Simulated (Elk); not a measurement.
## CsAu under changes of volume

One of the cells (39.372 Å³/atom); the others are scaled copies at fixed shape and fractional positions:

```
CELL_PARAMETERS angstrom
4.28620 0.00000 0.00000
0.00000 4.28620 0.00000
0.00000 0.00000 4.28620
ATOMIC_POSITIONS crystal
Au 0.00000 0.00000 0.00000
Cs 0.50000 0.50000 0.50000
```

* Program: Elk 11.2.3 (patched build)
* Functional: PBEsol
* Potentials or basis: APW+lo converged
* rgkmax: 10
* k mesh: 6 × 6 × 6
* Occupations: fermi-dirac, width 0.05 eV
* Spin: no spin polarisation

```csv
volume (Å³/atom),energy over the lowest point (meV/atom),gap on the mesh (eV)
36.284,0.00,0.81
37.056,1.11,0.84
37.828,3.53,0.87
39.372,?,?
40.144,17.12,0.96
40.916,23.32,0.99
```

What does the run at 39.372 Å³/atom give?

Energy over the lowest point 11.65 meV/atom; gap on the mesh 0.93 eV.

Worked out: A Birch-Murnaghan fit of order 3 (a polynomial in V^(-2/3)) to the other rows has its minimum at 36.09 Å³/atom, just outside them, with B0 = V·E''(V) = 15.1 GPa and B' = 5.3. It gives 11.68 meV/atom at 39.372 Å³/atom, against the run's 11.65. A straight line through the other rows of the gap, of slope 1.5 eV per unit of ln V, gives 0.93 eV, against the run's 0.93.

Energies are extrapolated to zero smearing.

Caveats: spin-orbit coupling is left out, which moves the levels of the heavy elements.

A mesh can miss the band edges.

Timing: 6 timed runs behind this (PBEsol equation of state; inputs of 2 atoms) took 23 to 26 s of wall time each (median 25 s), on 4 threads of Arm Neoverse V2. Launch command: `OMP_NUM_THREADS=4 elk`. The hosts were shared with other jobs, which can slow a run.
